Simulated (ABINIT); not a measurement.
Crystal: YTe.

```
Te Y
1.0
     0.00000    3.04000    3.04000
     3.04000    0.00000    3.04000
     3.04000    3.04000    0.00000
Te Y
1 1
Direct
  0.00000 0.00000 0.00000
  0.50000 0.50000 0.50000
```

```yaml
Program: ABINIT 10.8.3 (patched build)
Task: relaxation of cell and atoms
Functional: LDA
Potentials_or_basis: PseudoDojo NC SR LDA v0.4.1 standard
Cutoff: 1088 eV
k_mesh: 6 × 6 × 6
Occupations: fermi-dirac, width 0.05 eV
Spin: no spin polarisation
```

At the start: pressure -1.7 GPa; volume 28.09 Å³/atom.

Question: How do energy, volume and symmetry change on relaxing?

Answer: Over 4 steps the energy falls by 3.7 meV/atom and the volume is 27.41 Å³/atom (-2.4 %); space group Fm-3m (No. 225, to 0.05 Å).

Step by step:
| step | energy change (eV) | largest force (eV/Å) | pressure (GPa) | volume (Å³) |
| --- | --- | --- | --- | --- |
| 1 | 0.0000 | 0.0000 | -1.71 | 56.19 |
| 2 | -0.0028 | 0.0000 | -1.36 | 55.90 |
| 3 | -0.0074 | 0.0000 | 0.05 | 54.79 |
| 4 | -0.0074 | 0.0000 | 0.00 | 54.83 |

Final structure:
```
CELL_PARAMETERS angstrom
0.00000 3.01527 3.01527
3.01527 0.00000 3.01527
3.01527 3.01527 0.00000
ATOMIC_POSITIONS crystal
Te 0.00000 0.00000 0.00000
Y 0.50000 0.50000 0.50000
```

Time and hardware: the LDA cell relaxation behind this (2 atoms in its input) took 53 s of wall time on 4 MPI ranks of Intel Xeon Platinum 8488C (Sapphire Rapids). The command was `mpirun --bind-to none -np 4 abinit run.abi > log 2>&1`. The host was shared with other jobs.
